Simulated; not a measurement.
Space group R-3m:H (No. 166). a = 6.542 Å, b = 6.542 Å, c = 12.669 Å, α = 90.00°, β = 90.00°, γ = 120.00°
| atom | site | symmetry | x | y | z |
| --- | --- | --- | --- | --- | --- |
| Cs | 3a | -3m | 0.0000 | 0.0000 | 0.0000 |
| I | 3b | -3m | 0.3333 | 0.6667 | 0.1667 |
| Cl | 6c | 3m | 0.3333 | 0.6667 | 0.9636 |

Equation of state of this CsICl₂ structure (not necessarily the ground state), with shape and atoms relaxed at each volume where symmetry leaves them free. Method: DFT PBE, scalar-relativistic, plane waves, PAW.

Plane waves to 420 eV, a k mesh through Γ of 6×6×6 on the computed 4-atom cell and Gaussian smearing (0.02 eV); no spin polarisation.

```json
{"V (Å³/atom)": "34.440", "E − E(largest V) (meV/atom)": "11.20", "P (GPa)": "1.51", "gap on mesh (eV)": "2.18"}
{"V (Å³/atom)": "35.614", "E − E(largest V) (meV/atom)": "2.03", "P (GPa)": "1.00", "gap on mesh (eV)": "2.20"}
{"V (Å³/atom)": "36.788", "E − E(largest V) (meV/atom)": "-3.80", "P (GPa)": "0.60", "gap on mesh (eV)": "2.23"}
{"V (Å³/atom)": "37.963", "E − E(largest V) (meV/atom)": "-6.94", "P (GPa)": "0.27", "gap on mesh (eV)": "2.26"}
{"V (Å³/atom)": "39.137", "E − E(largest V) (meV/atom)": "-7.88", "P (GPa)": "0.00", "gap on mesh (eV)": "2.28"}
{"V (Å³/atom)": "40.311", "E − E(largest V) (meV/atom)": "-7.05", "P (GPa)": "-0.21", "gap on mesh (eV)": "2.31"}
{"V (Å³/atom)": "41.485", "E − E(largest V) (meV/atom)": "-4.78", "P (GPa)": "-0.39", "gap on mesh (eV)": "2.33"}
{"V (Å³/atom)": "43.050", "E − E(largest V) (meV/atom)": "0.00", "P (GPa)": "-0.58", "gap on mesh (eV)": "2.36"}
```

**Question.** Fit a third-order Birch–Murnaghan equation to E(V).

**Answer.** V0 = 39.13 Å³/atom, B0 = 8 GPa, B0' = 6.0.

Spin-orbit coupling is left out, which matters for the bands of heavy elements.

Cost: 8 runs of about 1.9 core-minutes in all, on Intel Xeon 6975P-C (Granite Rapids) (shared hosts).